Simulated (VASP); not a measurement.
The system is RbVF3.

```
Rb V F
1.0
     4.18200    0.00000    0.00000
     0.00000    4.18200    0.00000
     0.00000    0.00000    4.18200
Rb V F
1 1 3
Cartesian
  0.0000 0.0000 0.0000
  2.0910 2.0910 2.0910
  2.0910 0.0000 2.0910
  0.0000 2.0910 2.0910
  2.0910 2.0910 0.0000
```

| Property | Result |
| --- | --- |
| Program | VASP 6.6.1 |
| Task | relaxation of cell and atoms |
| Functional | revPBE |
| Dispersion | D3 |
| Potentials or basis | VASP PAW PBE potentials, release 64 (Rb_sv, V_sv, F) |
| Cutoff | 600 eV |
| k mesh | 7 × 7 × 7 |
| Occupations | tetrahedron |
| Spin | collinear spin, ferromagnetic start |
| Starting moments | [0.0, 2.0, 0.0, 0.0, 0.0] μB |
| Hubbard terms | V d U = 4 eV |

At the start: pressure 8.0 GPa; volume 14.63 Å³/atom.

**Question.** How do energy, volume and symmetry change on relaxing?

**Answer.** Over 3 steps the energy falls by 39.6 meV/atom and the volume is 16.39 Å³/atom (+12.1 %); space group Pm-3m (No. 221, to 0.05 Å); moment 3.00 μB per cell.

The path:
```csv
step,energy change (eV),largest force (eV/Å),pressure (GPa),volume (Å³)
1,0.0000,0.0000,8.03,73.14
2,-0.1971,0.0000,0.50,81.18
3,-0.1981,0.0000,-0.06,81.96
```

Final structure:
```xyz
5
Lattice="4.3437 0.0000 0.0000 0.0000 4.3437 0.0000 0.0000 0.0000 4.3437" Properties=species:S:1:pos:R:3 pbc="T T T"
Rb    0.0000    0.0000    0.0000
V     2.1719    2.1719    2.1719
F     2.1719    0.0000    2.1719
F     0.0000    2.1719    2.1719
F     2.1719    2.1719    0.0000
```

Caveat: the PAW data sets were made with another functional, which shifts forces and pressure a little; the volume moved by +12 % from the deposited cell, more than functionals usually miss.

The revPBE+D3+U cell relaxation behind this (5 atoms in its input) took 6.2 min of wall time on one MPI rank of Intel Xeon Platinum 8175M (Skylake/Cascade Lake). The host was shared with other jobs, which can slow a run.
